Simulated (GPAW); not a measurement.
# NiPt (R-3m) in GPAW: band structure with LDA

Aim: the band structure of NiPt with LDA.

All numbers are computed with GPAW 26.7.0; they aren't measurements. Logs are shortened: lines on timing, memory, paths and dates and some standing lists are left out, and cuts for length are marked. The log counts tension as positive stress, the text compression.

### Step 1. The crystal as given

The structure is trigonal, space group R-3m (No. 166). Conventional cell: a = 2.707 Å, b = 2.707 Å, c = 12.689 Å, α = 90.00°, β = 90.00°, γ = 120.00°. Pt (site symmetry -3m) has 6 Ni at 2.63 Å and 6 Pt at 2.71 Å as nearest neighbours. Ni (site symmetry -3m) has 6 Pt at 2.63 Å and 6 Ni at 2.71 Å as nearest neighbours.

The cell comes from a database or a generator and needn't be the stable form of this composition.

### Step 2. Band structure, LDA, collinear spin, ferromagnetic start

The input, run.py:

```python
from ase import Atoms
from ase.dft.bandgap import bandgap
from ase.io import write
from ase.units import GPa
from gpaw import GPAW, PW

atoms = Atoms(['Pt', 'Ni'],
              cell=[[1.3535998424, 0.7815012334, 4.2296453483],
                    [-1.3535998424, 0.7815012334, 4.2296453483],
                    [0.0, -1.5630024668, 4.2296453483]],
              scaled_positions=[[0.5, 0.5, 0.5],
                                [0.0, 0.0, 0.0]],
              pbc=True)
atoms.set_initial_magnetic_moments([0.0, 1.0])

calc = GPAW(mode=PW(600),
            xc='LDA',
            kpts={'size': (8, 8, 8), 'gamma': True},
            occupations={'name': 'fermi-dirac', 'width': 0.05},
            nbands=29,
            convergence={'density': 1e-05, 'energy': 1e-05},
            maxiter=150,
            txt='gpaw.txt')
atoms.calc = calc
energy = atoms.get_potential_energy()
forces = atoms.get_forces()
stress = atoms.get_stress()
calc.write('gs.gpw')
write('result.traj', atoms)
print(f'Energy: {energy:.6f} eV')
print('Forces (eV/A):')
print(forces.round(4))
print('Stress (GPa):', (stress / GPa).round(3))
print('Moments:', calc.get_magnetic_moments().round(3))
print('Fermi level:', round(calc.get_fermi_level(), 4), 'eV')
print(f'Gap: {bandgap(calc)[0]:.4f} eV, direct: {bandgap(calc, direct=True)[0]:.4f} eV')

path = atoms.cell.bandpath('GLB1,BZGX,QFP1Z,LP', npoints=80, eps=1e-4)
bs_calc = calc.fixed_density(kpts=path, symmetry='off', nbands=40,
                             convergence={'bands': 'CBM+6.0', 'eigenstates': 1e-6}, txt='bands.txt')
bs = bs_calc.band_structure()
bs.write('bs.json')
print(f'Gap on the path: {bandgap(bs_calc)[0]:.4f} eV')
```

Potentials or basis: the program's PAW data sets (release 1.2.1) made for this functional, pw.

Launch:

```
> OMP_NUM_THREADS=1 python run.py
```

gpaw.txt:

```text
__  _  _
 | _ |_)|_||  |
 |__||  | ||/\| - 26.7.0

Input parameters:
  mode=PW(ecut=600.0),
  convergence={'density': 1e-05, 'energy': 1e-05},
  kpts=MonkhorstPack(size=(8, 8, 8), gamma=True),
  maxiter=150,
  nbands=29,
  occupations=Occupations(name='fermi-dirac', width=0.05),
  xc=XC(name='LDA')

Diagonalizing LCAO Hamiltonian
Converting LCAO to pw mode

       Pt

       Ni

Atoms  # Å, Bohr magnetons
|   | symbol |        x |        y |        z |    initial magnetic moments |
|---|--------|----------|----------|----------|-----------------------------|
| 0 |     Pt | 0.000000 | 0.000000 | 6.344468 | ( 0.0000,  0.0000,  0.0000) |
| 1 |     Ni | 0.000000 | 0.000000 | 0.000000 | ( 0.0000,  0.0000,  1.0000) |

Unit cell  # Å
| periodic |         x |         y |        z |  lengths |    angles |
|----------|-----------|-----------|----------|----------|-----------|
|      yes |  1.353600 |  0.781501 | 4.229645 | 4.509199 | 34.937587 |
|      yes | -1.353600 |  0.781501 | 4.229645 | 4.509199 | 34.937587 |
|      yes |  0.000000 | -1.563002 | 4.229645 | 4.509199 | 34.937587 |

Number of symmetries: 12
Symmetry operations  # r_c * U_cc + t_c -> r_c
|    | kind |            matrix            |
|----|------|------------------------------|
|  0 |  E   |  1, 0, 0,  0, 1, 0,  0, 0, 1 |
|  1 |  σ   |  1, 0, 0,  0, 0, 1,  0, 1, 0 |
|  2 |  σ   |  0, 1, 0,  1, 0, 0,  0, 0, 1 |
|  3 |  C3  |  0, 1, 0,  0, 0, 1,  1, 0, 0 |
|  4 |  C3  |  0, 0, 1,  1, 0, 0,  0, 1, 0 |
|  5 |  σ   |  0, 0, 1,  0, 1, 0,  1, 0, 0 |
|  6 |  C2  |  0, 0,-1,  0,-1, 0, -1, 0, 0 |
|  7 |  S6  |  0, 0,-1, -1, 0, 0,  0,-1, 0 |
|  8 |  S6  |  0,-1, 0,  0, 0,-1, -1, 0, 0 |
|  9 |  C2  |  0,-1, 0, -1, 0, 0,  0, 0,-1 |
| 10 |  C2  | -1, 0, 0,  0, 0,-1,  0,-1, 0 |
| 11 |  i   | -1, 0, 0,  0,-1, 0,  0, 0,-1 |

BZ-sampling:
  Number of BZ points: 512
  Number of IBZ points: 65

  Monkhorst-Pack size: [8, 8, 8]
  Monkhorst-Pack shift: [0.0625, 0.0625, 0.0625]

K-points  # in reciprocal-cell coordinates
|     |                                coordinates |     weight |
|-----|--------------------------------------------|------------|
|   0 | (  0.00000000,   0.00000000,   0.00000000) | 0.00195312 |
|   1 | (  0.12500000,   0.00000000,  -0.12500000) | 0.01171875 |
|   2 | (  0.12500000,   0.00000000,   0.00000000) | 0.01171875 |
|   3 | (  0.12500000,   0.12500000,  -0.12500000) | 0.01171875 |
|   4 | (  0.12500000,   0.12500000,   0.00000000) | 0.01171875 |
|   5 | (  0.12500000,   0.12500000,   0.12500000) | 0.00390625 |
|   6 | (  0.25000000,  -0.12500000,  -0.12500000) | 0.01171875 |
|   7 | (  0.25000000,   0.00000000,  -0.25000000) | 0.01171875 |
|   8 | (  0.25000000,   0.00000000,  -0.12500000) | 0.02343750 |
|   9 | (  0.25000000,   0.00000000,   0.00000000) | 0.01171875 |
| ... |                                            |            |
|  64 | (  0.50000000,   0.50000000,   0.50000000) | 0.00195312 |

Plane wave coefficients: 932
Cutoff: 600.0 eV

Spin-components: 2 (collinear spins)
Bands:           29
Projectors:      12
Spin-degeneracy: 1
Datatype:        complex128

Parallelization:
  kpt:    1
  domain: 1
  band:   1

Density:
  Valence electrons: 32.0
  Components: 2
  Grid points: [27 27 27]
  Charge: 0.0  # |e|

Potential:
  Grid points: [27 27 27]

species:
  Pt:
    name:    Platinum
    Z:       78.0
    valence: 16
    core:    62
    charge:  0.0  # [|e|]
    compensation charges:
      type: gauss
      rc: 0.41  # [Å]
      lmax: 2
    cutoffs:
      filter: 2.26  # [Å]
      core: 2.26  # [Å]
    projectors
    | kind |    occ | energy [eV] | rcut [Å] |
    |------|--------|-------------|----------|
    |   6s |  1.000 |      -5.930 |    1.307 |
    |   5p |  6.000 |     -56.318 |    1.371 |
    |   6p |  0.000 |      -0.962 |    1.371 |
    |   5d |  9.000 |      -6.387 |    1.307 |
    |    s |        |      21.281 |    1.307 |
    |    d |        |      20.825 |    1.307 |

    Using partial waves for Pt as LCAO basis

  Ni:
    name:    Nickel
    Z:       28.0
    valence: 16
    core:    12
    charge:  0.0  # [|e|]
    compensation charges:
      type: gauss
      rc: 0.36  # [Å]
      lmax: 2
    cutoffs:
      filter: 2.14  # [Å]
      core: 1.98  # [Å]
    projectors
    | kind |    occ | energy [eV] | rcut [Å] |
    |------|--------|-------------|----------|
    |   4s |  2.000 |      -5.858 |    1.164 |
    |   3p |  6.000 |     -71.266 |    1.207 |
    |   4p |  0.000 |      -1.338 |    1.207 |
    |   3d |  8.000 |      -9.141 |    1.138 |
    |    s |        |      21.353 |    1.164 |
    |    d |        |      18.071 |    1.138 |

    Using partial waves for Ni as LCAO basis

Reference energy: -541397.344739  # eV

eigensolver:
  PPCG
  Converge bands: occupied
  niter=2

density mixing:
  MSR1-Mixer
  Pratt-step length: 0.05
  Maximum mixing coefficient: 0.75
  Old densities: 10
  SVD Regularization: 0.005
  Good broyden scale: 1.0
  Trust region scale: 1.0
  Backstep threshold: 4.0
  History deletion threshold: 6.0
  Fourier metric: weight=20.0, sigma=0.015

occupation numbers:
  Fermi-Dirac:
    width: 0.0500  # eV

poisson solver:
  ecut: 4800.0  # eV

xc functional:
  name: None

convergence criteria:
- Maximum integral of absolute [dens]ity change: 1e-05 electrons / valence electron
- Maximum [total energy] change in last 3 cyles: 1e-05 eV / valence electron
- Maximum integral of absolute [eigenst]ate change: 4e-08 eV^2 / valence electron
maximum number of iterations: 150

SCF iterations
|iter     | |      energy | eigst |  dens |  magmom |
|---------|-|-------------|-------|-------|---------|
|iter:   1| |  -20.095066 | +0.14 |       |  +1.0005|
|iter:   2| |  -17.533603 | -2.24 | -0.87 |  +0.9579|
|iter:   3| |  -16.862248 | -2.17 | -1.01 |  +0.8441|
|iter:   4| |  -16.414763 | -2.64 | -1.22 |  +0.8948|
|iter:   5| |  -16.313581 | -3.24 | -1.35 |  +0.8624|
|iter:   6| |  -16.295194 | -3.68 | -1.68 |  +0.9100|
|iter:   7| |  -16.286747 | -3.75 | -1.76 |  +0.9606|
|iter:   8| |  -16.288297 | -4.92 | -2.31 |  +0.9914|
|iter:   9| |  -16.290519 | -4.54 | -2.44 |  +1.0663|
|iter:  10| |  -16.291436 | -5.84 | -2.72 |  +1.0952|
|iter:  11| |  -16.290814 | -5.54 | -2.63 |  +1.0993|
|iter:  12| |  -16.290867 | -6.76 | -3.30 |  +1.1104|
|iter:  13| |  -16.290865c| -7.97c| -3.94 |  +1.1115|
|iter:  14| |  -16.290865c| -7.62c| -4.39 |  +1.1114|
|iter:  15| |  -16.290864c| -8.42c| -4.98 |  +1.1114|
|iter:  16| |  -16.290864c| -9.06c| -5.51c|  +1.1114|

Converged in 16 steps
Energy contributions relative to reference atoms: (reference = -541397.344739)

Energy contributions:
  Kinetic:          -4.224372
  Coulomb:           3.663340
  Zero:             -0.517655
  External:          0.000000
  Xc:              -15.198542
  Entropy:          -0.027269
  Spinorbit:         0.000000
  ----------------------------
  Free energy:     -16.304499
  Extrapolated:    -16.290864

dipole moment: (-0.000000, 0.000000, -25.918741)  # |e|*Ang

Total magnetic moment: (0.000000, 0.000000, 1.111403)

Local magnetic moments
|        x |        y |        z |
|----------|----------|----------|
| 0.000000 | 0.000000 | 0.308599 |  # Pt   0
| 0.000000 | 0.000000 | 0.836013 |  # Ni   1

Fermi level: 9.758
Eigenvalues  # (at kpt = [0.000, 0.000, 0.000])
| band index |      eig [eV] | occ [0-1] |      eig [eV] | occ [0-1] |
|------------|---------------|-----------|---------------|-----------|
|          0 |       -53.875 |     1.000 |       -52.902 |     1.000 |
|        ... |               |           |               |           |
|          9 |         5.916 |     1.000 |         6.131 |     1.000 |
|         10 |         7.095 |     1.000 |         7.628 |     1.000 |
|         11 |         7.095 |     1.000 |         7.628 |     1.000 |
|         12 |         7.326 |     1.000 |         8.014 |     1.000 |
|         13 |         8.402 |     1.000 |         9.059 |     1.000 |
|         14 |         8.402 |     1.000 |         9.059 |     1.000 |
|         15 |         9.490 |     0.995 |         9.804 |     0.285 |
|         16 |         9.490 |     0.995 |        10.088 |     0.001 |
|         17 |         9.754 |     0.524 |        10.089 |     0.001 |
|         18 |        16.090 |     0.000 |        16.380 |     0.000 |
|         19 |        25.540 |     0.000 |        25.574 |     0.000 |
|         20 |        28.662 |     0.000 |        28.657 |     0.000 |
|         21 |        29.024 |     0.000 |        29.151 |     0.000 |
|         22 |        29.024 |     0.000 |        29.151 |     0.000 |
|         23 |        33.020 |     0.000 |        33.045 |     0.000 |
|        ... |               |           |               |           |
|         28 |        35.820 |     0.000 |        36.001 |     0.000 |

No gap
No difference between direct/indirect transitions

Forces  # eV/Ang
|       x |        y |        z |
|---------|----------|----------|
| 0.00000 | -0.00000 |  0.00000 |  # Pt   0
| 0.00000 | -0.00000 | -0.00000 |  # Ni   1

Stress tensor  # eV/Ang^3
|         x |         y |         z |
|-----------|-----------|-----------|
|  0.075601 | -0.000000 | -0.000000 |
| -0.000000 |  0.075601 | -0.000000 |
| -0.000000 | -0.000000 |  0.086552 |

# Writing to gs.gpw (mode='')
```

It took 5 min on 1 thread of Arm Neoverse V2, shared host; peak memory 0.4 GiB.

Results:

- Free energy: -16.3045 eV
- Pressure: -12.7 GPa
- Band gap along the path: none (metal or under the smearing width)
- Net moment: 1.11 μB per cell
- Site moments: Pt +0.31; Ni +0.84 μB

Levels at the corners of the path, in eV from the Fermi level:
Spin up:
| point | band 14 | band 15 | band 16 | band 17 | band 18 | band 19 |
| --- | --- | --- | --- | --- | --- | --- |
| Γ | -1.36 | -1.36 | -0.27 | -0.27 | 0.00 | 6.33 |
| L | -1.75 | -0.80 | 0.35 | 1.53 | 3.46 | 6.97 |
| B1 | -1.47 | -0.77 | -0.41 | 4.23 | 4.59 | 6.08 |
| B | -1.47 | -0.77 | -0.41 | 4.23 | 4.59 | 6.08 |
| Z | -2.03 | -1.46 | -1.46 | -1.29 | -1.29 | 13.02 |
| Γ | -1.36 | -1.36 | -0.27 | -0.27 | 0.00 | 6.33 |
| X | -1.35 | -0.86 | -0.48 | 4.30 | 4.36 | 6.08 |
| Q | -1.35 | -0.86 | -0.48 | 4.30 | 4.36 | 6.08 |
| F | -0.51 | -0.27 | 0.00 | 0.40 | 1.99 | 5.56 |
| P1 | -0.78 | -0.54 | 0.30 | 1.03 | 1.66 | 5.47 |
| Z | -2.03 | -1.46 | -1.46 | -1.29 | -1.29 | 13.02 |
| L | -1.75 | -0.80 | 0.35 | 1.53 | 3.46 | 6.97 |
| P | -0.78 | -0.54 | 0.30 | 1.03 | 1.66 | 5.47 |
Spin down:
```csv
point,band 12,band 13,band 14,band 15,band 16,band 17,band 18,band 19
Γ,-2.13,-1.74,-0.70,-0.70,0.05,0.33,0.33,6.62
L,-1.97,-1.69,-0.94,0.06,0.54,2.04,3.60,7.23
B1,-1.64,-0.88,-0.87,0.01,0.18,4.49,4.81,6.27
B,-1.64,-0.88,-0.87,0.01,0.18,4.49,4.81,6.27
Z,-1.81,-1.23,-1.23,-1.10,-1.10,-0.65,-0.65,13.23
Γ,-2.13,-1.74,-0.70,-0.70,0.05,0.33,0.33,6.62
X,-1.65,-0.97,-0.73,-0.09,0.14,4.56,4.58,6.29
Q,-1.65,-0.97,-0.73,-0.09,0.14,4.56,4.58,6.29
F,-0.47,0.03,0.18,0.29,0.59,0.70,2.05,5.85
P1,-1.34,-0.18,0.01,0.09,0.53,1.38,1.87,5.75
Z,-1.81,-1.23,-1.23,-1.10,-1.10,-0.65,-0.65,13.23
L,-1.97,-1.69,-0.94,0.06,0.54,2.04,3.60,7.23
P,-1.34,-0.18,0.01,0.09,0.53,1.38,1.87,5.75
```

Caveat: the stock nickel data set gives pressures a few GPa off other programs; spin-orbit coupling is left out, which moves the levels of the heavy elements; the program warned that so skewed a cell can give wrong results.
